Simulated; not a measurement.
# YSb (Fm-3m)

Theory: DFT PBEsol, scalar-relativistic, plane waves, PAW.

Settings: cutoff 420 eV, Γ-centred mesh 12×12×12 on the computed 2-atom cell, Gaussian smearing of 0.10 eV; no spin polarisation.

The structure is relaxed at this level of theory with its symmetry kept. Whether it is the stable form of this composition wasn't checked.

```
Y Sb
1.0
     0.00000    3.05851    3.05851
     3.05851    0.00000    3.05851
     3.05851    3.05851    0.00000
Y Sb
1 1
Cartesian
  3.0585 3.0585 3.0585
  0.0000 0.0000 0.0000
```

```
Space group                                                       : Fm-3m (No. 225)
Volume per atom                                                   : 28.61 Å³
Formation energy from the elements' standard states (uncorrected) : -1.211 eV/atom
Kohn–Sham band gap                                                : none (metal)
Density of states at the Fermi level                              : 0.29 states/eV per cell
Löwdin character within 0.5 eV of the Fermi level                 : Y 4d 58 %, Sb 5p 38 %
Bulk modulus                                                      : 66 GPa
Its pressure derivative                                           : 4.0
Bader charges (e)                                                 : Y (1 in the cell) 1.58, Sb (1 in the cell) -1.58
```

Spin-orbit coupling is left out, which matters for the bands of heavy elements.

Timing: 11 of the runs behind this (inputs of 2 atoms) took 1.7 to 17 s of wall time each (median 3 s), on 1 to 4 threads of Arm Neoverse V2 (where recorded). Of these: PBEsol single point (8 runs), 2.9 to 17 s each on one thread; PBEsol cell relaxation, 16 s on one thread. Each time covers all that its run computed. Some hosts were shared with other jobs. The program was a development build.
